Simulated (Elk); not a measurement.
# YCu: computed DOS

Space group Pm-3m (No. 221). a = 3.458 Å, b = 3.458 Å, c = 3.458 Å, α = 90.00°, β = 90.00°, γ = 90.00°
| atom | site | symmetry | x | y | z |
| --- | --- | --- | --- | --- | --- |
| Y | 1a | m-3m | 0.0000 | 0.0000 | 0.0000 |
| Cu | 1b | m-3m | 0.5000 | 0.5000 | 0.5000 |

The runs use the primitive cell with vectors (3.458, 0.000, 0.000), (0.000, 3.458, 0.000), (0.000, 0.000, 3.458) Å, to which the k mesh refers.

Structure from Materials Project entry mp-712 (possibly hypothetical), not relaxed further.

Theory: DFT, PBE, all-electron APW+lo, Dirac cores, scalar-relativistic bands (Elk 11.2.3 with local patches).

Sampling and basis: a Γ-centred 8×8×8 k mesh, Fermi–Dirac smearing of 0.0816 eV, R·Kmax = 8 on the mean sphere radius, lmax = 10, no spin polarisation; no run of a second program bears this one out, and levels, gaps and moments can depend on Elk's basis and start.

States per eV and cell, averaged over 0.6 eV, from -6.7 to 5.9 eV, with energies (bin centres) from the Fermi level; empty bins are left out. The partial columns, the largest 3 alone, are parts inside the muffin-tin spheres by angular momentum, or the part between the spheres (interstitial), summed over atoms of an element.

```
E (eV)  total  Cu d  interstitial   Y d
  -6.5   0.04  0.00          0.02  0.00
  -5.9   0.16  0.00          0.09  0.00
  -5.3   0.27  0.00          0.15  0.00
  -4.8   0.45  0.03          0.24  0.01
  -4.2   1.37  0.33          0.57  0.09
  -3.6   5.16  3.83          0.83  0.20
  -3.0  10.73  9.49          0.86  0.18
  -2.4   2.32  1.60          0.37  0.09
  -1.9   0.50  0.22          0.14  0.05
  -1.3   0.87  0.13          0.39  0.15
  -0.7   1.65  0.21          0.76  0.34
  -0.1   1.26  0.15          0.55  0.32
   0.5   2.50  0.25          1.04  0.94
   1.0   0.72  0.05          0.29  0.30
   1.6   1.86  0.09          0.69  0.90
   2.2   1.76  0.07          0.61  0.85
   2.8   1.79  0.09          0.60  0.83
   3.3   1.91  0.14          0.57  1.05
   3.9   1.97  0.13          0.56  1.12
   4.5   0.67  0.03          0.17  0.42
   5.1   0.43  0.02          0.15  0.15
   5.7   1.39  0.03          0.40  0.69
```

(1) Which of the resolved shells contributes most within 0.3 eV of the Fermi level?

(2) Where is the centre of the filled Cu d states between -15 eV and the top of the filled states?

Results:

(1) Y d, with 31 % of all states there; Cu d follows with 11 %.

(2) -3.05 eV from the Fermi level.

Run time: the Elk run behind this (2 atoms in its input) needed 44 s (wall time) on one thread (processor not recorded). The command was `OMP_NUM_THREADS=1 elk`.
